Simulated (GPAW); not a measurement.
Runs of GPAW 26.7.0 on SnSe. Symmetry: Fm-3m, No. 225, cubic system. The conventional cell has a = 6.020 Å, b = 6.020 Å, c = 6.020 Å, α = 90.00°, β = 90.00°, γ = 90.00°. Sn (site symmetry m-3m) is surrounded by 6 Se at 3.01 Å. Se (site symmetry m-3m) is surrounded by 6 Sn at 3.01 Å. Measurements of this composition are mostly on another form, of space group No. 62.

```csv
task,level,potentials or basis,spin,cell,k mesh,smearing,eigensolver,band path,band points,spin axis theta (degrees),spin axis phi (degrees),gap on the mesh (eV),pressure (GPa),relaxed volume (Å³/atom)
band structure,BLYP,"PAW data sets generated in the run's folder for this functional, pw",off,as given,8 × 8 × 8,fermi-dirac 0.05 eV,davidson,"GXWKGLUWLK,UX",60,-,-,0.39,4.7,-
band structure,r2SCAN,"GPAW PAW data sets (gpaw-data 1.2.1), pw","SOC, no magnetisation",as given,6 × 6 × 6,fermi-dirac 0.05 eV,-,"GXWKGLUWLK,UX",100,0,0,-,-0.5,-
single point,PBEsol,"PAW data sets generated in the run's folder for this functional, pw",off,as given,8 × 8 × 8,gaussian 0.1 eV,-,-,-,-,-,(a),-2.1,-
relaxation of cell and atoms,BLYP,"PAW data sets generated in the run's folder for this functional, pw",off,relaxed,8 × 8 × 8,fermi-dirac 0.05 eV,davidson,-,-,-,-,(b),0.0,(c)
band structure,r2SCAN,"GPAW PAW data sets (gpaw-data 1.2.1), pw",off,as given,8 × 8 × 8,fermi-dirac 0.05 eV,-,"GXWKGLUWLK,UX",80,-,-,-,-0.2,-
relaxation of cell and atoms,BLYP+D4,"PAW data sets generated in the run's folder for this functional, pw",off,relaxed,8 × 8 × 8,fermi-dirac 0.05 eV,davidson,-,-,-,-,0.08,0.0,29.67
single point,RPBE,"the program's PAW data sets (release 1.2.1) made for this functional, pw",off,as given,8 × 8 × 8,gaussian 0.05 eV,-,-,-,-,-,0.56,2.4,-
```

Alike in all rows: cutoff (eV) 600.

Question: Estimate the missing entries.

Answer: (a) 0.66; (b) 0.05; (c) 29.95.

Caveats: spin-orbit coupling is left out, which moves the levels of the heavy elements (some runs); the PAW data sets were made with another functional, which shifts forces and pressure a little (some runs); the real-space grid changes only in steps as the cell moves (some runs); the mesh misses the band edges, which the band path finds closer together (some runs); spin-orbit coupling was added after a scalar SCF, so levels and gaps hold it while energy, forces, pressure and moments don't (some runs); this program's spin-orbit splittings come out too wide for heavy elements (some runs).

A k mesh can miss the band edges, and rows without SOC leave out spin-orbit coupling on Se, Sn.

Runs at the PBE level aren't shown here.

Wall time of the runs with 2 atoms in the input: RPBE single point, 14 s; PBEsol single point, 16 s; BLYP band structure, 38 s; BLYP cell relaxation, 52 s; r2SCAN band structure (2 runs), 2.5 min each; BLYP+D4 cell relaxation, 3.7 min. They ran on one thread of Arm Neoverse V2. Each time covers all that its run computed. The hosts were shared, so the times are rough.
